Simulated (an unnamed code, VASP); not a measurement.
## One calculation of TiH, two programs

Contents of INCAR:

```
ALGO = Normal ; EDIFF = 1E-7
ENCUT = 520 ; GGA = PE
ISIF = 2 ; ISMEAR = -1
LASPH = True ; LCHARG = False
LREAL = False ; LWAVE = False
NBANDS = 21 ; NELM = 80
PREC = Accurate ; SIGMA = 0.05
```

File KPOINTS:

```
k-points
0
Gamma
  11 11 5
```

The input POSCAR:

```
TiH
1.0
    2.8386905137      0.0000000000      0.0000000000
   -1.4193452568      2.4583780983      0.0000000000
    0.0000000000      0.0000000000      5.1921596854
Ti H
2 2
Direct
    0.0000000000      0.0000000000      0.5000000000
    0.0000000000      0.0000000000      0.0000000000
    0.3333333333      0.6666666667      0.2500000000
    0.6666666667      0.3333333333      0.7500000000
```

File input.yaml:

```yaml
crystal:
  lattice:
    - [2.8386905137, 0.0, 0.0]
    - [-1.4193452568, 2.4583780983, 0.0]
    - [0.0, 0.0, 5.1921596854]
  atoms:
    - { symbol: Ti, position: [0.0, 0.0, 0.5] }
    - { symbol: Ti, position: [0.0, 0.0, 0.0] }
    - { symbol: H, position: [0.3333333333, 0.6666666667, 0.25] }
    - { symbol: H, position: [0.6666666667, 0.3333333333, 0.75] }
hamiltonian:
  xc: pbe
  pseudopotentials: { kind: paw }
kpoints:
  mp_grid: { grid: [11, 11, 5] }
scf:
  occupations: { method: fermi_dirac, width: 0.05 }
output:
  forces: true
  stress: true
  eigenvalues: true
```

Change from the starting cell: volume scaled by 0.96.

Alike in both runs: task single point; functional PBE; k mesh 11 × 11 × 5; occupations fermi-dirac, width 0.05 eV; no spin polarisation.

|  | VASP | unnamed code |
| --- | --- | --- |
| version | VASP 6.6.1 | unnamed code |
| potentials or method | VASP PAW PBE potentials, release 64 (Ti_sv, H) | unnamed-code PAW |
| plane-wave cutoff (eV) | 520 | 420 |
| valence electrons in the cell | 26 | 26 |

VASP gave:

| Quantity | Value |
| --- | --- |
| gap on the k mesh at the Fermi level (eV) | none |
| pressure (GPa) | 4.9 |
| largest component of the traceless stress (GPa) | 1.75 |

**Question.** Which values does the unnamed code return?

**Answer.** gap on the k mesh at the Fermi level (eV): none; pressure (GPa): 5.1; largest component of the traceless stress (GPa): 1.68.

A gap of «none» marks a metal or a gap that the smearing closes.

Cost of the runs:

- unnamed code: 1.9 s of wall time on 2 threads of an Intel Xeon at 2.5 GHz (Skylake/Cascade Lake), started by `dft run input.yaml --threads 2 --pin off --max-ram 5120MiB --backend cpu --events-out ev --progress --plain --runs-dir out`.

Each time is that of a single run on a shared host, so it is rough. A run may also have computed things that aren't shown. The unnamed code was a development build. These times show the scale of the cost.
